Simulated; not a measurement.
TiAu:

```xyz
2
Lattice="2.9865 0.0000 0.0000 -1.4932 2.5864 0.0000 0.0000 0.0000 4.5540" Properties=species:S:1:pos:R:3 pbc="T T T"
Au    0.0000    1.7242    2.2770
Ti    0.0000    0.0000    0.0000
```

Measurements of this composition are mostly on another form, of space group No. 51.

Base run:

```yaml
Program: an electronic-structure code
Functional: RPBE
Potentials_or_basis: all-electron LAPW, scalar-relativistic
Cutoff: 238 eV (chosen from the basis error)
Basis_error_allowed: 0.001 eV/atom
k_mesh: 10 × 10 × 6
Occupations: gaussian, width 0.05 eV
Spin: no spin polarisation
```

Its results: band gap on the k mesh none (metal or under the smearing width); pressure 2.2 GPa.

Problem. The run is repeated on the same cell with these changes: functional from RPBE to PBE. What comes out?

Solution. Band gap on the k mesh none (metal or under the smearing width); pressure -1.2 GPa.

PBE binds more tightly than RPBE, so the same cell stands under less pressure.

Wall times with 2 atoms in the input: RPBE single point, 37 s; PBE single point, 38 s. They ran on one thread of Arm Neoverse V2. The times give a sense of scale, and aren't a controlled comparison. The hosts were shared with other jobs. The program was a development build.
